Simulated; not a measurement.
A 3-atom cell of Rb2S started from a crystallographic database, relaxed with r2SCAN, was run in a PAW code under altered settings. All numbers are computed, without spin polarisation but where a row says otherwise.

```
Rb S
1.0
     0.00000    3.88453    3.88453
     3.88453    0.00000    3.88453
     3.88453    3.88453    0.00000
Rb S
2 1
Cartesian
  1.9423 1.9423 1.9423
  5.8268 5.8268 5.8268
  0.0000 0.0000 0.0000
```

The base run's other keys:
```yaml
kpoints:
  mp_grid: { grid: [4, 4, 4] }
hamiltonian:
  xc: hse06
scf:
  occupations: { method: fixed }
  n_extra_bands: 4
```

It takes 11 iterations with 2277 plane waves at 420 eV and 8 k points, and leaves a mean stress of +0.09 GPa. The gap over this mesh is 2.917 eV.

Outcomes, with energy and stress as changes against the base:
```csv
setting,outcome,ΔF (meV/atom),Δ mean stress (GPa),gap on the mesh (eV),iterations
hamiltonian.xc: pbe0,converged,–,0.0,3.615,11
"PBE hybrid, exx coeff 1.0, omega 0.2078 1/Å",converged,–,-0.9,5.940,17
"PBE hybrid, exx coeff 0.05, omega 0.2078 1/Å",converged,–,+0.3,2.190,9
"PBE hybrid, exx coeff 0.35, omega 0.2078 1/Å",converged,–,-0.1,3.294,12
scf.convergence.dr2_threshold: 0.01,"converged, warned",0.0,0.0,2.917,13
scf.mixing.beta: -0.3,refused,–,–,–,–
```
A dash marks a value that wasn't obtained or can't be compared. Stress is positive in compression.

- hamiltonian.xc: pbe0. The mean stress moves by 0.0 GPa and the gap on the mesh by +0.698 eV (to 3.615). It's another functional on the same cell, so totals aren't comparable.
- PBE hybrid, exx coeff 1.0, omega 0.2078 1/Å. That is 100 % exact exchange, screened with ω = 0.2078 1/Å, against HSE06's 25 % screened at 0.208 1/Å. The mean stress moves by -0.9 GPa and the gap on the mesh by +3.023 eV (to 5.940). Totals of different functionals aren't comparable.
- PBE hybrid, exx coeff 0.05, omega 0.2078 1/Å. That is 5 % exact exchange, screened with ω = 0.2078 1/Å, against HSE06's 25 % screened at 0.208 1/Å. The mean stress moves by +0.3 GPa and the gap on the mesh by -0.727 eV (to 2.190). Totals of different functionals aren't comparable.
- PBE hybrid, exx coeff 0.35, omega 0.2078 1/Å. That is 35 % exact exchange, screened with ω = 0.2078 1/Å, against HSE06's 25 % screened at 0.208 1/Å. The mean stress moves by -0.1 GPa and the gap on the mesh by +0.378 eV (to 3.294). Totals of different functionals aren't comparable.
- scf.convergence.dr2_threshold: 0.01. It converges in 13 iterations against the base's 11. Even so loose a threshold leaves the results unchanged here, which can't be counted on. Warned: force scf threshold loose.
- scf.mixing.beta: -0.3. The program doesn't start. Error: invalid value for `scf.mixing.beta`: must be finite and in (0, 1]; got -0.3

Within 1 meV an atom, 0.1 GPa and 0.005 eV of the base stay: scf.convergence.dr2_threshold: 0.01.

The meshes of the hybrids are coarse, so their gaps aren't converged to the digits shown.

Time and hardware: 6 of the runs behind this (inputs of 3 atoms) took 41 to 63 s of wall time each (median 50 s), on 4 threads (processor not recorded). Of these: HSE06 single point, 63 s. Launch command: `dft run input.yaml --threads 4 --pin off --max-ram 3686MiB --backend cpu --events-out ev --progress --plain --runs-dir out`. The program was a development build.
